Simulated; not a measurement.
Telling polymorphs of BaAl₂Si₂O₈ apart by Ba-137

Computed with an electronic-structure code: DFT, PBE, plane waves and PAW, scalar-relativistic, 420 eV cutoff. Q(Ba-137) = 236.0 mb, I = 3/2. The cells come from the Materials Project (computed, not necessarily observed phases), with the atoms as given. Spin–orbit coupling is left out, which moves gradients at and beside heavy atoms (Ba) by some per cent and at some sites by far more.

Q: Rank the structures by their largest Ba-137 |C_Q|, smallest first.
A.
BaAl2Si2O8
```cif
data_BaAl2Si2O8
_symmetry_space_group_name_H-M 'P-3'
_symmetry_Int_Tables_number 147
_cell_length_a 5.3450
_cell_length_b 5.3450
_cell_length_c 7.9633
_cell_angle_alpha 90.000
_cell_angle_beta 90.000
_cell_angle_gamma 120.000
loop_
_atom_site_label
_atom_site_type_symbol
_atom_site_symmetry_multiplicity
_atom_site_Wyckoff_symbol
_atom_site_fract_x
_atom_site_fract_y
_atom_site_fract_z
Ba Ba 1 a 0.0000 0.0000 0.0000
Al Al 2 d 0.6667 0.3333 0.7031
Si Si 2 d 0.6667 0.3333 0.2865
O6 O 2 d 0.6667 0.3333 0.4874
O8 O 6 g 0.5624 0.9888 0.7904
```
B.
BaAl2Si2O8
Space group P-3m1 (No. 164); a = 5.4187, c = 7.9187 Å, γ = 120.00°.

```
site  Wyckoff  site symmetry       x       y       z
  Ba       1a           -3m.  0.0000  0.0000  0.0000
  Al       2d            3m.  0.3333  0.6667  0.7030
  Si       2d            3m.  0.6667  0.3333  0.7166
  O6       6i            .m.  0.9907  0.4953  0.7952
 O12       2d            3m.  0.3333  0.6667  0.4861
```

A: A (6.63 MHz), B (43.7 MHz).

Time and hardware: two timed runs behind this (inputs of 13 atoms) needed 14 s of wall time each, on one thread of Arm Neoverse V1. Launch command: `dft run input.yaml --threads 1 --pin off --max-ram 2560MiB --backend cpu --events-out ev --progress --plain --runs-dir out`. The hosts were shared with other jobs. The program was a development build.
